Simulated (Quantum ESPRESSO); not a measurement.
# AlAs (F-43m) in Quantum ESPRESSO: notebook

Aim: see how the results for AlAs move with the level of theory and the settings. Levels: PBEsol, PBE, LDA. Tasks: single point.

Everything below comes from runs of Quantum ESPRESSO 7.5. Logs are shortened: lines on timing, memory, paths and dates and some standing lists are left out, and cuts for length are marked.

### Step 1. Starting point

Symmetry: F-43m, No. 216, cubic system. The conventional cell has a = 5.661 Å, b = 5.661 Å, c = 5.661 Å, α = 90.00°, β = 90.00°, γ = 90.00°. As (site symmetry -43m) has 4 Al at 2.45 Å as nearest neighbours. Al (site symmetry -43m) is surrounded by 4 As at 2.45 Å.

### Step 2. Single point, PBEsol

scf.in reads:

```
&CONTROL
  calculation = 'scf'
  prefix = 'pwscf'
  outdir = './tmp'
  pseudo_dir = './pseudo'
/
&SYSTEM
  ibrav = 0
  nat = 2
  ntyp = 2
  ecutwfc = 104
  nbnd = 20
  occupations = 'smearing'
  smearing = 'fd'
  degauss = 0.00367493
  force_symmorphic = .true.
/
&ELECTRONS
  conv_thr = 4d-10
  electron_maxstep = 120
  mixing_beta = 0.5
/
ATOMIC_SPECIES
As    74.9216 As.upf
Al    26.9815 Al.upf
CELL_PARAMETERS angstrom
   0.0000000000    2.8304000000    2.8304000000
   2.8304000000    0.0000000000    2.8304000000
   2.8304000000    2.8304000000    0.0000000000
ATOMIC_POSITIONS crystal
As     0.7500000000    0.7500000000    0.7500000000
Al     0.0000000000    0.0000000000    0.0000000000
K_POINTS automatic
3 3 3 0 0 0
```

nscf.in reads:

```
&CONTROL
  calculation = 'nscf'
  prefix = 'pwscf'
  outdir = './tmp'
  pseudo_dir = './pseudo'
/
&SYSTEM
  ibrav = 0
  nat = 2
  ntyp = 2
  ecutwfc = 104
  nbnd = 133
  occupations = 'fixed'
  force_symmorphic = .true.
/
&ELECTRONS
  conv_thr = 1d-08
  diago_full_acc = .true.
  diago_thr_init = 1d-06
/
ATOMIC_SPECIES
As    74.9216 As.upf
Al    26.9815 Al.upf
CELL_PARAMETERS angstrom
   0.0000000000    2.8304000000    2.8304000000
   2.8304000000    0.0000000000    2.8304000000
   2.8304000000    2.8304000000    0.0000000000
ATOMIC_POSITIONS crystal
As     0.7500000000    0.7500000000    0.7500000000
Al     0.0000000000    0.0000000000    0.0000000000
K_POINTS automatic
3 3 3 0 0 0
```

Potentials or basis: PseudoDojo 0.4 SR PBEsol stringent.

The run is started by

```console
$ OMP_NUM_THREADS=1 pw.x -in scf.in > scf.out
$ OMP_NUM_THREADS=1 pw.x -in nscf.in > nscf.out
```

scf.out:

```text
This program is part of the open-source Quantum ESPRESSO suite
     for quantum simulation of materials; please cite
[... 9 lines left out ...]
     --------------------
     sticks:   dense  smooth     PW     G-vecs:    dense   smooth      PW
     Sum        1639    1639    451                43895    43895    6375

     Using Slab Decomposition

     bravais-lattice index     =            0
     lattice parameter (alat)  =       7.5642  a.u.
     unit-cell volume          =     306.0343 (a.u.)^3
     number of atoms/cell      =            2
     number of atomic types    =            2
     number of electrons       =        26.00
     number of Kohn-Sham states=           20
     kinetic-energy cutoff     =     104.0000  Ry
     charge density cutoff     =     416.0000  Ry
     scf convergence threshold =      4.0E-10
     mixing beta               =       0.5000
     number of iterations used =            8  plain     mixing
     Exchange-correlation= PBESOL
                           (   1   4  10   8   0   0   0)

     celldm(1)=   7.564177  celldm(2)=   0.000000  celldm(3)=   0.000000
     celldm(4)=   0.000000  celldm(5)=   0.000000  celldm(6)=   0.000000

     crystal axes: (cart. coord. in units of alat)
               a(1) = (   0.000000   0.707107   0.707107 )
               a(2) = (   0.707107   0.000000   0.707107 )
               a(3) = (   0.707107   0.707107   0.000000 )

     reciprocal axes: (cart. coord. in units 2 pi/alat)
               b(1) = ( -0.707107  0.707107  0.707107 )
               b(2) = (  0.707107 -0.707107  0.707107 )
               b(3) = (  0.707107  0.707107 -0.707107 )

     PseudoPot. # 1 for As read from file:
     As.upf
     Pseudo is Norm-conserving + core correction, Zval = 23.0
     Generated using ONCVPSP code by D. R. Hamann
     Using radial grid of 1342 points,  6 beta functions with:
                l(1) =   0
                l(2) =   0
                l(3) =   1
                l(4) =   1
                l(5) =   2
                l(6) =   2

     PseudoPot. # 2 for Al read from file:
     Al.upf
     Pseudo is Norm-conserving + core correction, Zval =  3.0
     Generated using ONCVPSP code by D. R. Hamann
     Using radial grid of 1876 points,  6 beta functions with:
                l(1) =   0
                l(2) =   0
                l(3) =   1
                l(4) =   1
                l(5) =   2
                l(6) =   2

     atomic species   valence    mass     pseudopotential
     As               23.00    74.92160     As( 1.00)
     Al                3.00    26.98150     Al( 1.00)

     24 Sym. Ops. (no inversion) found

   Cartesian axes

     site n.     atom                  positions (alat units)
         1        As     tau(   1) = (   1.0606602   1.0606602   1.0606602  )
         2        Al     tau(   2) = (   0.0000000   0.0000000   0.0000000  )

     number of k points=     4  Fermi-Dirac smearing, width (Ry)=  0.0037
                       cart. coord. in units 2pi/alat
        k(    1) = (   0.0000000   0.0000000   0.0000000), wk =   0.0740741
        k(    2) = (   0.2357023   0.2357023  -0.2357023), wk =   0.5925926
        k(    3) = (   0.4714045   0.0000000  -0.0000000), wk =   0.4444444
        k(    4) = (  -0.0000000  -0.4714045   0.4714045), wk =   0.8888889

     Dense  grid:    43895 G-vectors     FFT dimensions: (  50,  50,  50)

     Check: negative core charge=   -0.000008

     Initial potential from superposition of free atoms

     starting charge      25.9974, renormalised to      26.0000
     Starting wfcs are   17 randomized atomic wfcs +    3 random wfcs

     Self-consistent Calculation

     iteration #  1     ecut=   104.00 Ry     beta= 0.50
     Davidson diagonalization with overlap
     ethr =  1.00E-02,  avg # of iterations =  6.8

     Threshold (ethr) on eigenvalues was too large:
     Diagonalizing with lowered threshold

     Davidson diagonalization with overlap
     ethr =  3.02E-04,  avg # of iterations =  3.8

     total energy              =    -614.85443635 Ry
     estimated scf accuracy    <       0.07886214 Ry

     iteration #  2     ecut=   104.00 Ry     beta= 0.50
     Davidson diagonalization with overlap
     ethr =  3.03E-04,  avg # of iterations =  2.0

     total energy              =    -614.86109860 Ry
     estimated scf accuracy    <       0.00813669 Ry

     iteration #  3     ecut=   104.00 Ry     beta= 0.50
     Davidson diagonalization with overlap
     ethr =  3.13E-05,  avg # of iterations =  2.0

     total energy              =    -614.86126686 Ry
     estimated scf accuracy    <       0.00097586 Ry

     iteration #  4     ecut=   104.00 Ry     beta= 0.50
     Davidson diagonalization with overlap
     ethr =  3.75E-06,  avg # of iterations =  4.0

     total energy              =    -614.86130704 Ry
     estimated scf accuracy    <       0.00003113 Ry

     iteration #  5     ecut=   104.00 Ry     beta= 0.50
     Davidson diagonalization with overlap
     ethr =  1.20E-07,  avg # of iterations =  2.0

     total energy              =    -614.86131281 Ry
     estimated scf accuracy    <       0.00000505 Ry

     iteration #  6     ecut=   104.00 Ry     beta= 0.50
     Davidson diagonalization with overlap
     ethr =  1.94E-08,  avg # of iterations =  1.0

     total energy              =    -614.86131278 Ry
     estimated scf accuracy    <       0.00000064 Ry

     iteration #  7     ecut=   104.00 Ry     beta= 0.50
     Davidson diagonalization with overlap
     ethr =  2.48E-09,  avg # of iterations =  2.0

     total energy              =    -614.86131305 Ry
     estimated scf accuracy    <       0.00000012 Ry

     iteration #  8     ecut=   104.00 Ry     beta= 0.50
     Davidson diagonalization with overlap
     ethr =  4.66E-10,  avg # of iterations =  2.0

     total energy              =    -614.86131307 Ry
     estimated scf accuracy    <          1.6E-09 Ry

     iteration #  9     ecut=   104.00 Ry     beta= 0.50
     Davidson diagonalization with overlap
     ethr =  6.12E-12,  avg # of iterations =  2.8

     End of self-consistent calculation

          k = 0.0000 0.0000 0.0000 (  5577 PWs)   bands (ev):

  -176.4612-120.0334-120.0334-120.0334 -27.2633 -27.2633 -27.2633 -27.2522
   -27.2522  -4.8856   7.0143   7.0143   7.0143   8.9393  11.1955  11.1955
    11.1955  15.6703  15.9692  15.9693

          k = 0.2357 0.2357-0.2357 (  5480 PWs)   bands (ev):

  -176.4612-120.0334-120.0334-120.0334 -27.2631 -27.2626 -27.2626 -27.2521
   -27.2521  -3.9257   2.4544   6.3388   6.3388   9.2567  11.7595  11.7595
    14.3557  15.9660  15.9660  16.1976

          k = 0.4714 0.0000-0.0000 (  5490 PWs)   bands (ev):

  -176.4612-120.0334-120.0334-120.0334 -27.2639 -27.2618 -27.2618 -27.2527
   -27.2516  -3.5824   2.6761   5.1853   5.1853   8.8357   9.8731  15.0990
    15.0990  15.9338  17.9218  20.5031

          k =-0.0000-0.4714 0.4714 (  5480 PWs)   bands (ev):

  -176.4612-120.0334-120.0334-120.0334 -27.2631 -27.2621 -27.2618 -27.2523
   -27.2518  -3.0227   1.9011   3.4106   5.4481   9.4501  13.2473  14.2161
    14.5190  14.8373  15.8303  21.1691

     the Fermi energy is     7.9075 ev

!    total energy              =    -614.86131307 Ry
     estimated scf accuracy    <          2.3E-11 Ry
     smearing contrib. (-TS)   =      -0.00000000 Ry
     internal energy E=F+TS    =    -614.86131307 Ry

     The total energy is F=E-TS. E is the sum of the following terms:
     one-electron contribution =    -602.34366344 Ry
     hartree contribution      =     285.36192085 Ry
     xc contribution           =     -56.94885831 Ry
     ewald contribution        =    -240.93071217 Ry

     convergence has been achieved in   9 iterations

=------------------------------------------------------------------------------=
   JOB DONE.
=------------------------------------------------------------------------------=
```

Wall time 28 s (1 thread of Intel Xeon Platinum 8259CL at 2.50GHz (Skylake/Cascade Lake), shared host); peak memory 0.1 GiB.

What came out:

| Property | Result |
| --- | --- |
| Band gap on the k mesh, mean-field level | 1.82 eV, indirect (least direct gap 1.92 eV) |

Caveat: the k mesh is coarse (spacing up to 0.64 Å⁻¹), so the values aren't converged; a mesh with odd counts misses the zone's faces, so its gaps can be larger than the crystal's; an odd mesh through Γ misses points on the zone boundary, where band edges often lie.

### Step 3. Single point, PBEsol

scf.in, as its differences from that of step 2:

```diff
@@ -10,4 +10,4 @@
   ntyp = 2
-  ecutwfc = 104
-  nbnd = 20
+  ecutwfc = 84
+  nbnd = 15
   occupations = 'smearing'
@@ -29,6 +29,6 @@
    2.8304000000    2.8304000000    0.0000000000
-ATOMIC_POSITIONS crystal
-As     0.7500000000    0.7500000000    0.7500000000
+ATOMIC_POSITIONS angstrom
+As     4.2456000000    4.2456000000    4.2456000000
 Al     0.0000000000    0.0000000000    0.0000000000
 K_POINTS automatic
-3 3 3 0 0 0
+4 4 4 0 0 0
```

nscf.in, as its differences from that of step 2:

```diff
@@ -10,4 +10,4 @@
   ntyp = 2
-  ecutwfc = 104
-  nbnd = 133
+  ecutwfc = 84
+  nbnd = 209
   occupations = 'fixed'
@@ -27,6 +27,6 @@
    2.8304000000    2.8304000000    0.0000000000
-ATOMIC_POSITIONS crystal
-As     0.7500000000    0.7500000000    0.7500000000
+ATOMIC_POSITIONS angstrom
+As     4.2456000000    4.2456000000    4.2456000000
 Al     0.0000000000    0.0000000000    0.0000000000
 K_POINTS automatic
-3 3 3 0 0 0
+4 4 4 0 0 0
```

Potentials or basis: PseudoDojo 0.4.1 SR PBEsol standard.

The run is started by

```console
$ OMP_NUM_THREADS=1 pw.x -in scf.in > scf.out
$ OMP_NUM_THREADS=1 pw.x -in nscf.in > nscf.out
```

Wall time 39 s (1 thread of Intel Xeon 6975P-C (Granite Rapids), shared host); peak memory 0.11 GiB.

The run converged. Its results:

```
Band gap on the k mesh, mean-field level : 1.29 eV, indirect (least direct gap 1.94 eV)
```

Levels at points of the mesh, in eV from the valence-band top:
| k point | band 7 | band 8 | band 9 | band 10 | band 11 | band 12 |
| --- | --- | --- | --- | --- | --- | --- |
| (0.00, 0.00, 0.00) | 0.00 | 0.00 | 0.00 | 1.94 | 4.24 | 4.24 |
| (0.00, 0.00, -0.50) | -5.62 | -0.83 | -0.83 | 2.05 | 4.61 | 4.61 |
| (0.00, -0.50, -0.50) | -5.46 | -2.19 | -2.19 | 1.29 | 2.20 | 10.24 |

Caveat: the k mesh is coarse (spacing up to 0.48 Å⁻¹), so the values aren't converged.

### Step 4. Single point, PBE

scf.in, as its differences from that of step 3:

```diff
@@ -10,4 +10,4 @@
   ntyp = 2
-  ecutwfc = 84
-  nbnd = 15
+  ecutwfc = 104
+  nbnd = 20
   occupations = 'smearing'
@@ -29,6 +29,6 @@
    2.8304000000    2.8304000000    0.0000000000
-ATOMIC_POSITIONS angstrom
-As     4.2456000000    4.2456000000    4.2456000000
+ATOMIC_POSITIONS crystal
+As     0.7500000000    0.7500000000    0.7500000000
 Al     0.0000000000    0.0000000000    0.0000000000
 K_POINTS automatic
-4 4 4 0 0 0
+8 8 8 0 0 0
```

nscf.in, as its differences from that of step 3:

```diff
@@ -10,4 +10,4 @@
   ntyp = 2
-  ecutwfc = 84
-  nbnd = 209
+  ecutwfc = 104
+  nbnd = 53
   occupations = 'fixed'
@@ -27,4 +27,4 @@
    2.8304000000    2.8304000000    0.0000000000
-ATOMIC_POSITIONS angstrom
-As     4.2456000000    4.2456000000    4.2456000000
+ATOMIC_POSITIONS crystal
+As     0.7500000000    0.7500000000    0.7500000000
 Al     0.0000000000    0.0000000000    0.0000000000
```

Potentials or basis: PseudoDojo 0.4 SR PBE stringent.

The run is started by

```console
$ OMP_NUM_THREADS=1 pw.x -in scf.in > scf.out
$ OMP_NUM_THREADS=1 pw.x -in nscf.in > nscf.out
```

scf.out:

```text
This program is part of the open-source Quantum ESPRESSO suite
     for quantum simulation of materials; please cite
[... 9 lines left out ...]
     --------------------
     sticks:   dense  smooth     PW     G-vecs:    dense   smooth      PW
     Sum        1639    1639    475                43895    43895    6855

     Using Slab Decomposition

     bravais-lattice index     =            0
     lattice parameter (alat)  =       7.5642  a.u.
     unit-cell volume          =     306.0343 (a.u.)^3
     number of atoms/cell      =            2
     number of atomic types    =            2
     number of electrons       =        26.00
     number of Kohn-Sham states=           20
     kinetic-energy cutoff     =     104.0000  Ry
     charge density cutoff     =     416.0000  Ry
     scf convergence threshold =      4.0E-10
     mixing beta               =       0.5000
     number of iterations used =            8  plain     mixing
     Exchange-correlation= PBE
                           (   1   4   3   4   0   0   0)

     celldm(1)=   7.564177  celldm(2)=   0.000000  celldm(3)=   0.000000
     celldm(4)=   0.000000  celldm(5)=   0.000000  celldm(6)=   0.000000

     crystal axes: (cart. coord. in units of alat)
               a(1) = (   0.000000   0.707107   0.707107 )
               a(2) = (   0.707107   0.000000   0.707107 )
               a(3) = (   0.707107   0.707107   0.000000 )

     reciprocal axes: (cart. coord. in units 2 pi/alat)
               b(1) = ( -0.707107  0.707107  0.707107 )
               b(2) = (  0.707107 -0.707107  0.707107 )
               b(3) = (  0.707107  0.707107 -0.707107 )

     PseudoPot. # 1 for As read from file:
     As.upf
[... 82 lines left out ...]
     Diagonalizing with lowered threshold

     Davidson diagonalization with overlap
     ethr =  2.45E-04,  avg # of iterations =  2.9

     total energy              =    -615.21021898 Ry
     estimated scf accuracy    <       0.06393668 Ry
[... 50 lines left out ...]
     iteration #  9     ecut=   104.00 Ry     beta= 0.50
     Davidson diagonalization with overlap
     ethr =  1.62E-11,  avg # of iterations =  2.0

     End of self-consistent calculation

          k = 0.0000 0.0000 0.0000 (  5577 PWs)   bands (ev):

  -176.9967-120.3812-120.3812-120.3812 -27.3993 -27.3993 -27.3993 -27.3887
   -27.3887  -4.8759   6.9934   6.9934   6.9934   9.0440  11.2889  11.2889
    11.2889  15.8800  16.0407  16.0407
[... 111 lines left out ...]
  -176.9967-120.3812-120.3812-120.3812 -27.3994 -27.3978 -27.3976 -27.3890
   -27.3881  -2.9423   1.8264   3.5838   5.1930   9.2367  11.9735  15.1714
    15.3225  15.7435  16.7788  21.6580

          k =-0.7071 0.0000 0.0000 (  5466 PWs)   bands (ev):

  -176.9967-120.3812-120.3812-120.3812 -27.4001 -27.3974 -27.3974 -27.3893
   -27.3878  -2.9118   1.5701   4.8216   4.8216   8.4335   9.2963  17.3205
    17.3205  18.7577  19.6557  19.6558

          k = 0.3536 0.1768 0.0000 (  5479 PWs)   bands (ev):
[... 31 lines left out ...]
  -176.9967-120.3812-120.3812-120.3812 -27.3989 -27.3985 -27.3977 -27.3888
   -27.3883  -3.0848   2.0129   3.6477   5.1098  10.6687  12.2755  13.0431
    14.7990  15.5752  16.9717  21.1824

          k =-0.7071 0.1768-0.0000 (  5488 PWs)   bands (ev):

  -176.9967-120.3812-120.3812-120.3812 -27.3997 -27.3978 -27.3974 -27.3891
   -27.3880  -2.8960   1.7187   4.3024   4.4566   9.4953  10.4011  15.1243
    15.8572  17.5841  19.3807  19.5469

          k =-0.7071 0.3536 0.0000 (  5520 PWs)   bands (ev):

  -176.9967-120.3812-120.3812-120.3812 -27.3990 -27.3985 -27.3974 -27.3889
   -27.3882  -2.8800   1.9123   3.8192   4.1725  11.3256  12.6412  12.7030
    13.0643  17.6014  19.3714  19.5951

     the Fermi energy is     7.7211 ev

!    total energy              =    -615.21609075 Ry
     estimated scf accuracy    <          6.5E-12 Ry
     smearing contrib. (-TS)   =      -0.00000000 Ry
     internal energy E=F+TS    =    -615.21609074 Ry

     The total energy is F=E-TS. E is the sum of the following terms:
     one-electron contribution =    -601.96018669 Ry
     hartree contribution      =     285.17770604 Ry
     xc contribution           =     -57.50289792 Ry
     ewald contribution        =    -240.93071217 Ry

     convergence has been achieved in   9 iterations

=------------------------------------------------------------------------------=
   JOB DONE.
=------------------------------------------------------------------------------=
```

nscf.out:

```text
This program is part of the open-source Quantum ESPRESSO suite
     for quantum simulation of materials; please cite
         "P. Giannozzi et al., J. Phys.:Condens. Matter 21 395502 (2009);
         "P. Giannozzi et al., J. Phys.:Condens. Matter 29 465901 (2017);
         "P. Giannozzi et al., J. Chem. Phys. 152 154105 (2020);
[... 177 lines left out ...]
    33.6496  33.7029  33.7883  34.0841  36.0875  39.9713  40.8225  41.6848
    42.4922  43.9851  44.2773  45.7104  46.5616  48.7005  49.1278  49.3772
    50.8384  51.2265  51.9030  52.4931  52.9845

     highest occupied, lowest unoccupied level (ev):     6.9934    8.4335

=------------------------------------------------------------------------------=
   JOB DONE.
=------------------------------------------------------------------------------=
```

Run time: 91 s. Hardware: 1 thread of Intel Xeon Platinum 8259CL at 2.50GHz (Skylake/Cascade Lake), shared host; peak memory 0.12 GiB.

Results:

```
Band gap on the k mesh, mean-field level : 1.44 eV, indirect (least direct gap 2.05 eV)
```

Levels at points of the mesh, in eV from the valence-band top:
```
             k point  band 10  band 11  band 12  band 13  band 14  band 15  band 16  band 17
  (0.00, 0.00, 0.00)   -11.87     0.00     0.00     0.00     2.05     4.30     4.30     4.30
 (0.00, 0.00, -0.50)   -10.45    -5.57    -0.82    -0.82     2.15     4.69     4.69     7.76
(0.00, -0.50, -0.50)    -9.91    -5.42    -2.17    -2.17     1.44     2.30    10.33    10.33
```

Caveat: the k mesh is coarse (spacing up to 0.48 Å⁻¹), so the values aren't converged.

[end of part 1 of 2]
